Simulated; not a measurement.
The system is MnPt.

```xyz
2
Lattice="2.8300 0.0000 0.0000 0.0000 2.8300 0.0000 0.0000 0.0000 3.6600" Properties=species:S:1:pos:R:3 pbc="T T T"
Pt    1.4150    1.4150    1.8300
Mn    0.0000    0.0000    0.0000
```

Base run:

- Program: an electronic-structure code
- Functional: PBEsol
- Potentials or basis: all-electron LAPW, scalar-relativistic
- Cutoff: 266 eV
- Density cutoff: 1063 eV
- Basis error allowed: 0.001 eV/atom
- k mesh: 9 × 9 × 7
- Occupations: gaussian, width 0.05 eV
- Spin: collinear spin, ferromagnetic start
- Starting moments: [0.0, 4.0] μB

Its results: band gap on the k mesh none (metal or under the smearing width); pressure -4.2 GPa; net moment 4.13 μB per cell; site moments Pt +0.35; Mn +3.75 μB.

Task: The run is repeated on the same cell with these changes: occupations from gaussian, width 0.05 eV to tetrahedron; hubbard terms from none to Mn d U = 6.2 eV, Pt d U = 4.5 eV. What comes out?

Result: Band gap on the k mesh none (metal or under the smearing width); pressure 17.6 GPa; net moment 4.82 μB per cell; site moments Pt +0.15; Mn +4.57 μB.

Caveats: the magnetic state may not be the lowest (some runs); the program warned that the printed levels may be off, so bands, gaps and densities of states are rough (some runs); U is the effective U less J, on atomic orbitals that reach past the spheres (some runs); the U is typed as a test and isn't derived for this compound (some runs).

Not every run made on this cell is shown here.

Run times: of two timed runs behind this (inputs of 2 atoms), the shorter took 27 s of wall time and the longer 32 s, on 2 threads of Arm Neoverse V1 or Arm Neoverse V2. Among them: PBEsol single point, 32 s. Launch command: `dft run input.yaml --threads 2 --pin off --max-ram 6144MiB --backend cpu --events-out ev --progress --plain --runs-dir out`. The hosts were shared with other jobs. The program was a development build.
